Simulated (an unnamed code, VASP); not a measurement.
**One calculation of CdTe, two programs**

Contents of INCAR:

```
SYSTEM = CdTe
  PREC = Accurate
  ENCUT = 520
  EDIFF = 1E-7
  ISMEAR = -1
  SIGMA = 0.05
  LREAL = .FALSE.
  LASPH = .TRUE.
  NELM = 80
  ALGO = Normal
  ISIF = 2
  LWAVE = .FALSE.
  LCHARG = .FALSE.
  GGA = PS
  NBANDS = 26
```

File KPOINTS:

```
Automatic mesh
0
G
  7 7 4
  0 0 0
```

The input POSCAR:

```
CdTe
1.0
    4.6639519369      0.0000000000      0.0000000000
   -2.3319759684      4.0391008593      0.0000000000
    0.0000000000      0.0000000000      7.6527808803
Te Cd
2 2
Direct
    0.6666666667      0.3333333333      0.8746354400
    0.3333333333      0.6666666667      0.3746354400
    0.6666666667      0.3333333333      0.5003645600
    0.3333333333      0.6666666667      0.0003645600
```

Contents of input.yaml:

```yaml
crystal:
  lattice:
    - [4.6639519369, 0.0, 0.0]
    - [-2.3319759684, 4.0391008593, 0.0]
    - [0.0, 0.0, 7.6527808803]
  atoms:
    - { symbol: Te, position: [0.6666666667, 0.3333333333, 0.87463544] }
    - { symbol: Te, position: [0.3333333333, 0.6666666667, 0.37463544] }
    - { symbol: Cd, position: [0.6666666667, 0.3333333333, 0.50036456] }
    - { symbol: Cd, position: [0.3333333333, 0.6666666667, 0.00036456] }
hamiltonian:
  xc: pbesol
  pseudopotentials: { kind: paw }
kpoints:
  mp_grid: { grid: [7, 7, 4] }
scf:
  occupations: { method: fermi_dirac, width: 0.05 }
output:
  forces: true
  stress: true
  eigenvalues: true
  write_density: true
  write_potential: true
  elf: true
  volumetric_format: npy
```

Change from the starting cell: volume scaled by 1.02.

Alike in both runs: task single point; functional PBEsol; k mesh 7 × 7 × 4; occupations fermi-dirac, width 0.05 eV; no spin polarisation.

|  | VASP | unnamed code |
| --- | --- | --- |
| version | VASP 6.6.1 | unnamed code |
| potentials or method | VASP PAW PBE potentials, release 64 (Te, Cd) | unnamed-code PAW |
| plane-wave cutoff (eV) | 520 | 420 |
| valence electrons in the cell | 36 | 72 |

The unnamed code gave:

- gap on the k mesh at the Fermi level (eV): 0.53
- least direct gap on the mesh (eV): 0.53
- pressure (GPa): -1.9
- rms of the force components (eV/Å): 0.005

Estimate VASP's values.

gap on the k mesh at the Fermi level (eV): 0.53; least direct gap on the mesh (eV): 0.53; pressure (GPa): -1.8; rms of the force components (eV/Å): 0.004.

Atom by atom the forces differ by 0.000 eV/Å (rms over components). The two sets of potentials don't hold the same shells in valence.

Caveats: spin-orbit coupling is left out, which moves the levels of the heavy elements; the PAW data sets were made with another functional, which shifts forces and pressure a little (VASP); odd divisions of the mesh miss points on the zone boundary, where band edges often lie, so the gap on the mesh can be too wide (unnamed code); the PAW data sets come from PBE, with cores solved anew for the run's functional, which leaves a small shift of forces and pressure (unnamed code).

How long it took:

- unnamed code: 14 s of wall time on 1 thread of an Intel Xeon at 2.3 GHz, started by `dft run input.yaml --threads 1 --pin off --max-ram 3584MiB --backend cpu --events-out ev --progress --plain --runs-dir out`.

Each time is that of a single run on a host shared with other jobs, which can slow it. A run may also have computed things that aren't shown. The unnamed code was a development build. These times show the scale of the cost.
